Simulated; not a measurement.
A plane-wave DFT run (scalar-relativistic PAW potentials unless the input names others): input and command.

```yaml
crystal:
  lattice:
    - [1.7846681985, 1.0303786648, 6.0296620639]
    - [-1.7846681985, 1.0303786648, 6.0296620639]
    - [0.0, -2.0607573296, 6.0296620639]
  atoms:
    - { symbol: In, position: [0.5043938863, 0.5043938863, 0.5043938863] }
    - { symbol: Ga, position: [-0.0014052271, -0.0014052271, -0.0014052271] }
    - { symbol: P, position: [0.1162048346, 0.1162048346, 0.1162048346] }
    - { symbol: P, position: [0.6308055063, 0.6308055063, 0.6308055063] }
  symmetry: { detect: false }
basis:
  ecutwfc: "14.7 Ry"
kpoints:
  mp_grid: { grid: [12, 12, 12] }
hamiltonian:
  xc: pbe
scf:
  occupations: { method: gaussian, width: 0.02 }
output:
  forces: true
  eigenvalues: true
  stress: true
accuracy: medium
```

```bash
dft run input.yaml --threads 1 --pin off --max-ram 2560MiB --backend cpu --events-out ev --progress --plain --runs-dir out
```

Abridged log:
```
Warning: basis.ecutwfc = 200.00368890 eV is below the records' recommended 420 eV, and the density's cutoff is lower with it unless basis.ecutrho_ratio is high enough to keep the records' density cutoff: compare with a run at a higher cutoff
Basis set: ecut = 200.00368890 eV, 415 PW (Γ), FFT grids on a1−a3, a2−a3, a3, exchange–correlation on 36×36×60 points (8 copies of the dense FFT grid, shifted against one another)
Bands: 22, of which v1, the nominal top of the filled ones, is band 18 counted from 1 (17 counted from 0)
Symmetry: 1 space group operations
k-points: 868 of 1728 (time reversal used)
SCF iter   1: F=—  HF=-10875.399788 eV  |F-HF|=—  |Δ(HF+E_count)|=         —  Δρ=7.08e-2  dr2=1.54e0  ethr=1.77e-3  ⟨swp⟩=7.1  Hψ=101837  notcnv=0
SCF iter   2: F=—  HF=-10872.790550 eV  |F-HF|=—  |Δ(HF+E_count)|=    2.61e0  Δρ=2.56e-2  dr2=2.36e-1  ethr=1.77e-3  ⟨swp⟩=3.0  Hψ=48437  notcnv=0
SCF iter   3: F=—  HF=-10872.685067 eV  |F-HF|=—  |Δ(HF+E_count)|=   1.05e-1  Δρ=1.04e-2  dr2=4.56e-2  ethr=6.56e-4  ⟨swp⟩=2.0  Hψ=38220  notcnv=0
SCF iter   4: F=—  HF=-10872.667608 eV  |F-HF|=—  |Δ(HF+E_count)|=   1.75e-2  Δρ=2.20e-3  dr2=2.66e-3  ethr=1.27e-4  ⟨swp⟩=2.3  Hψ=28681  notcnv=0
SCF iter   5: F=—  HF=-10872.666454 eV  |F-HF|=—  |Δ(HF+E_count)|=   1.15e-3  Δρ=3.72e-4  dr2=8.09e-5  ethr=7.38e-6  ⟨swp⟩=2.0  Hψ=38123  notcnv=0
SCF iter   6: F=—  HF=-10872.666551 eV  |F-HF|=—  |Δ(HF+E_count)|=   9.61e-5  Δρ=1.36e-4  dr2=8.07e-6  ethr=2.25e-7  ⟨swp⟩=2.0  Hψ=34720  notcnv=0
SCF iter   7: F=—  HF=-10872.666550 eV  |F-HF|=—  |Δ(HF+E_count)|=   6.37e-7  Δρ=2.31e-5  dr2=4.74e-7  ethr=2.24e-8  ⟨swp⟩=2.0  Hψ=34720  notcnv=0
SCF iter   8: F=-10872.666550 eV  HF=-10872.666550 eV  |F-HF|=2.11e-8  |Δ(HF+E_count)|=   1.31e-7  Δρ=6.34e-6  dr2=3.18e-8  ethr=2.78e-10  ⟨swp⟩=6.2  Hψ=89738  notcnv=0
SCF 1 converged in 8 iterations: F = -10872.666550 eV  dr2 = 3.18e-8
SCF converged after 8 iterations
Free energy (F): -10872.666550 eV
Harris-Foulkes:  -10872.666550 eV  (|F-HF|=2.11e-8)
Internal energy: -10872.666550 eV  (E = F + TS)
E sigma→0 (E₀):  -10872.666550 eV
Fermi energy:    12.421562 eV
--- Forces (eV/Å), atoms counted from 1 ---
  atom   1  In    -0.00000001    -0.00000007    -0.32287458
  atom   2  Ga     0.00000000    -0.00000019     0.44928448
  atom   3  P     -0.00000001    -0.00000082    -0.21774925
  atom   4  P     -0.00000001     0.00000004     0.09133979
--- Stress (GPa, compression-positive) ---
       54.283140       0.000000       0.000000
        0.000000      54.283142       0.000001
        0.000000       0.000001      51.427898
  P = ⅓ Tr σ = 53.3314 GPa (533.314 kbar)
```

Apart from outputs, empty bands and the relaxation, which only the reference makes, the input differs from a reference run on usual settings in crystal.symmetry: not typed → {"detect": false}; accuracy: not typed → "medium"; basis.ecutwfc: 420 → "14.7 Ry". The reference, at the same geometry, ended its own course with pressure 49.99 GPa, largest force 0.001 eV/Å, gap on the mesh 0.41 eV. This run converged in 8 SCF iterations with an energy at zero smearing 4.4 eV/atom above the reference's, pressure 53.33 GPa, largest force 0.449 eV/Å, gap on the mesh 0.43 eV. Its cutoff is looser than usual, and the result moved.

Time: 18 s on 1 thread of AMD EPYC 9R45 96-Core Processor (Zen 5), on a shared host, peak memory 0.78 GiB.